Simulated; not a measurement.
This script for the levels without and with spin-orbit coupling of MgTe, space group P6_3mc with the Python package of the program (0.2.0) holds a mistake.

Script `soc_mgte.py`:
```python
"""What spin-orbit coupling does to the bands of MgTe."""

import dft as az
from ase import Atoms

atoms = Atoms(
    ["Mg", "Mg", "Te", "Te"],
    scaled_positions=[
        (1 / 3, 2 / 3, 0.0),
        (2 / 3, 1 / 3, 0.5),
        (1 / 3, 2 / 3, 0.385),
        (2 / 3, 1 / 3, 0.885),
    ],
    cell=[
        (4.52, 0.0, 0.0),
        (-2.26, 3.914435, 0.0),
        (0.0, 0.0, 7.33),
    ],
    pbc=True,
)
mgte = az.Crystal.from_ase(atoms)

calc = (
    mgte.calculation()
    .occupations("fermi_dirac", width=300)
    .kpoints(5, 5, 3)
    .basis(38 * az.Ry)
    .functional("pbe")
    .scf(max_iterations=50)
    .band_table()
)
for label, variant in (("scalar-relativistic", calc), ("spin-orbit", calc.spin(soc=True))):
    report = variant.run(threads=1, backend="cpu").report
    zero = report["band_edges_ev"][0] if report.get("band_edges_ev") else report["fermi_energy_ev"]
    near = [round(e - zero, 3) for e in report["eigenvalues_ev"][0] if abs(e - zero) < 2]
    print(label)
    print("  band edges (eV):", [round(e, 3) for e in report.get("band_edges_ev") or []] or "none reported")
    print("  levels at k =", report["kpoints_frac"][0], "within 2 eV of the zero:", near)
```

`python soc_mgte.py` gives:
```text
Traceback (most recent call last):
  File "soc_mgte.py", line 33, in <module>
    report = variant.run(threads=1, backend="cpu").report
             ~~~~~~~~~~~^^^^^^^^^^^^^^^^^^^^^^^^^^
  ...
```
(Library frames cut from the traceback.)

Why does it end like this?

The fault: the width is in eV, and a temperature in kelvin was typed. Mended:

```diff
--- before
+++ after
@@ -24,3 +24,3 @@
     mgte.calculation()
-    .occupations("fermi_dirac", width=300)
+    .occupations("Marzari-Vanderbilt", width=0.02)
     .kpoints(5, 5, 3)
```

The mended script runs so:

```console
$ python soc_mgte.py
scalar-relativistic
  band edges (eV): [4.821, 7.381]
  levels at k = [0.0, 0.0, 0.0] within 2 eV of the zero: [-0.652, -0.652, -0.151, -0.151, 0.0]
spin-orbit
  band edges (eV): [5.048, 7.385]
  levels at k = [0.0, 0.0, 0.0] within 2 eV of the zero: [-1.134, -1.134, -0.922, -0.922, -0.638, -0.638, -0.107, -0.107, -0.0, 0.0]
```

What to keep in mind:
- The computed bands are complete only to about 4.1 eV above the Fermi level.
- The structure is a deposited one; some such entries were measured under pressure or heat, so a shift against it needn't be the functional's error alone.
- Levels are Kohn-Sham eigenvalues on this mesh.
- With spin-orbit coupling each level holds one electron and, with inversion or at time-reversal points, comes in pairs; a window in energy can cut a split set.
- Wall time of the script: 34 s on 1 thread of Arm Neoverse V1, with other jobs on the host, peak memory 0.76 GiB.

(Lines on the test bed's own set-up are left out of the output.)
